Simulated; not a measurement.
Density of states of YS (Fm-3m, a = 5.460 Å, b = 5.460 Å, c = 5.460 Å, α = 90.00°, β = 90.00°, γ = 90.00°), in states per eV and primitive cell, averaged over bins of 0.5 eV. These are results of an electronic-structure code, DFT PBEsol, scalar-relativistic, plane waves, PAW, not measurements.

Plane waves to 420 eV, a k mesh through Γ of 14×14×14 on the computed 2-atom cell and Gaussian smearing (0.10 eV); no spin polarisation.

The cell is relaxed at this level. The states (both spins) are summed by tetrahedra on a 21×21×21 mesh at the self-consistent density. Energies are bin centres; the table starts no lower than −8 eV and ends at 6 eV, or lower where the solved bands end.

It is a metal at this level.

```csv
E − E_F (eV),total,Y 4d,S 3p,Y 5s,S 3s
-7.00,0.30,0.08,0.18,0.04,0.00
-6.50,1.24,0.26,0.79,0.14,0.01
-6.00,1.56,0.26,1.08,0.16,0.02
-5.50,1.41,0.25,1.07,0.04,0.01
-5.00,4.50,1.09,3.29,0.01,0.02
-4.50,2.06,0.38,1.63,0.01,0.01
-4.00,0.82,0.10,0.69,0.00,0.00
-3.50,0.11,0.01,0.10,0.00,0.00
-3.00,0.00,0.00,0.00,0.00,0.00
-2.50,0.01,0.01,0.00,0.00,0.00
-2.00,0.16,0.14,0.01,0.00,0.00
-1.50,0.30,0.25,0.03,0.00,0.00
-1.00,0.45,0.37,0.05,0.00,0.00
-0.50,0.64,0.52,0.07,0.01,0.00
0.00,0.89,0.71,0.09,0.02,0.01
0.50,1.02,0.80,0.10,0.03,0.01
1.00,1.24,0.98,0.08,0.04,0.02
1.50,1.48,1.15,0.09,0.06,0.04
2.00,1.99,1.53,0.13,0.09,0.07
2.50,2.46,1.85,0.19,0.14,0.09
3.00,3.02,2.21,0.24,0.26,0.11
3.50,3.10,2.05,0.28,0.31,0.15
4.00,2.41,1.28,0.23,0.28,0.15
4.50,1.16,0.48,0.14,0.12,0.07
5.00,0.81,0.25,0.11,0.13,0.02
5.50,0.99,0.24,0.13,0.17,0.02
```

The columns after the total are the main Löwdin projections on the occupied valence shells of the potentials; 1 other is left out. The rest of the total lies in those, in shells that are empty in the free atom, which aren't projected, and between the atoms.

Spin polarisation was left out, and a magnetic state may lie lower.

Cost: 1 run of about 0.34 core-minutes, on Arm Neoverse V1 (shared hosts).